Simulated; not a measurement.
Band alignment of van der Waals layers

Plane-wave DFT, PBE (D3 dispersion in the geometry where needed), scalar-relativistic PAW potentials, cutoff 420 eV, no spin-orbit coupling; no spin polarisation. Each layer was relaxed alone in vacuum; layers built from a prototype may never have been made or may have a lower form. Levels count down from the vacuum level.

| layer | valence top (eV) | conduction bottom (eV) |
| --- | --- | --- |
| NiO₂ (P-3m1 as a slab) | 8.11 | 6.79 |
| WSe₂ (P-6m2 as a slab) | 5.06 | 3.41 |
| SnS₂ (P-3m1 as a slab) | 6.77 | 5.19 |
| PtSe₂ (P-3m1 as a slab) | 5.65 | 4.29 |

Q: Line the vacuum levels up. What type is each pair, where do electrons and holes collect, and what gap is left across the pair?

A:
| pair | type | electrons | holes | highest valence top to lowest conduction bottom (eV) |
| --- | --- | --- | --- | --- |
| NiO₂ / WSe₂ | III (broken) | NiO₂ | WSe₂ | -1.73 |
| NiO₂ / SnS₂ | III (broken), close call | NiO₂ | SnS₂ | -0.02 |
| NiO₂ / PtSe₂ | III (broken) | NiO₂ | PtSe₂ | -1.14 |
| WSe₂ / SnS₂ | III (broken) | SnS₂ | WSe₂ | -0.13 |
| WSe₂ / PtSe₂ | II (staggered) | PtSe₂ | WSe₂ | 0.77 |
| SnS₂ / PtSe₂ | II (staggered) | SnS₂ | PtSe₂ | 0.46 |

Electrons fall to the conduction band that lies deepest under vacuum, holes rise to the shallowest valence band. Type II parts the carriers (detectors, tunnel transistors once the gap left is small), type I gathers them (emitters), and in type III charge moves over until a dipole builds up, so the rule fails there. It holds best for weak coupling; no stack was computed, and quasiparticle corrections widen the gap of a free layer by about 1 eV or more. That can turn type III into II. A close call has an offset or a gap across the pair under 0.1 eV in size, or puts a carrier in the layer whose edges move out most (as a rule the one with the wider gap) by a margin that the corrections can undo; such pairs can change type.

Spin-orbit coupling, left out, can lift the valence top by a tenth of an eV or more in selenides, tellurides and layers of other heavy elements.

Cost: about 3.1 core-minutes for the runs cited, on Intel Xeon 6975P-C (Granite Rapids), Arm Neoverse V2 (shared hosts).